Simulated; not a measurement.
EuCo2P2: the effect of pseudo set

Crystal: EuCo2P2.

```
Eu Co P
1.0
    -1.89076    1.89076    5.43496
     1.89076   -1.89076    5.43496
     1.89076    1.89076   -5.43496
Eu Co P
1 2 2
Cartesian
  0.0000 0.0000 0.0000
  1.8908 0.0000 2.7175
  0.0000 1.8908 2.7175
  0.0000 0.0000 3.8273
  0.0000 0.0000 7.0426
```

The cell is a database's computed one.

Alike in all runs:

| Quantity | Value |
| --- | --- |
| Program | unnamed code |
| Task | band structure |
| Functional | PBEsol |
| k mesh | 10 × 10 × 10 |
| Occupations | fermi-dirac, width 0.05 eV |
| Spin | collinear spin, ferromagnetic start |
| Starting moments | [7.0, 2.0, 2.0, 0.0, 0.0] μB |

| pseudo set | cutoff | pressure (GPa) | moment (μB) | largest force (eV/Å) |
| --- | --- | --- | --- | --- |
| built-in PAW | 420 eV (not typed: the program's choice for these potentials) | -4.4 | 7.77 | 0.42 |
| JTH PAW | 1320 eV (not typed: the program's choice for these potentials) | ? | ? | ? |
| built-in PAW earlier set | 900 eV (not typed: the program's choice for these potentials) | -4.3 | 7.78 | 0.41 |

Task: What does the run with pseudo set JTH PAW give?

Result: Pressure -4.3 GPa; moment 7.75 μB; largest force 0.48 eV/Å.

Caveats: the PAW data sets come from PBE, with cores solved anew for the run's functional, which leaves a small shift of forces and pressure (some runs).

Timing: 3 timed runs behind this (PBEsol band structure; inputs of 5 atoms) took 2.2 to 8.9 min of wall time each, on 1 to 2 threads of Arm Neoverse V2 or Intel Xeon at 2.3 GHz. Launch command of the longest: `dft run input.yaml --threads 1 --pin off --max-ram 3584MiB --backend cpu --events-out ev --progress --plain --runs-dir out`. The hosts were shared, and the program was a development build.
